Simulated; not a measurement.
RbCl: the effect of functional

The system is RbCl.

```xyz
2
Lattice="0.0000 3.3171 3.3171 3.3171 0.0000 3.3171 3.3171 3.3171 0.0000" Properties=species:S:1:pos:R:3 pbc="T T T"
Rb    0.0000    0.0000    0.0000
Cl    3.3171    3.3171    3.3171
```

The cell isn't the ideal one: volume scaled by 1.04.

Alike in all runs:

- Program: an electronic-structure code
- Task: single point
- Potentials or basis: all-electron LAPW, scalar-relativistic
- Cutoff: 126 eV (chosen from the basis error)
- Basis error allowed: 0.001 eV/atom
- k mesh: 7 × 7 × 7
- Occupations: fermi-dirac, width 0.05 eV
- Spin: no spin polarisation

| functional | gap on the mesh (eV) | pressure (GPa) |
| --- | --- | --- |
| LDA | 4.48 | -1.9 |
| PBEsol | ? | ? |
| r2SCAN | 5.52 | -0.1 |

Task: What does the run with functional PBEsol give?

Result: gap on the mesh 4.78 eV; pressure -0.6 GPa.

Caveats: an odd mesh through Γ misses points on the zone boundary, where band edges often lie.

Runs at the PBE level aren't shown here.

Wall-clock times with 2 atoms in the input: LDA single point, 3.8 s; PBEsol single point, 3.9 s; r2SCAN single point, 5.5 s. They ran on one thread of Arm Neoverse V1. The times give a sense of scale, and aren't a controlled comparison. The hosts were shared, so the times are rough. The program was a development build.
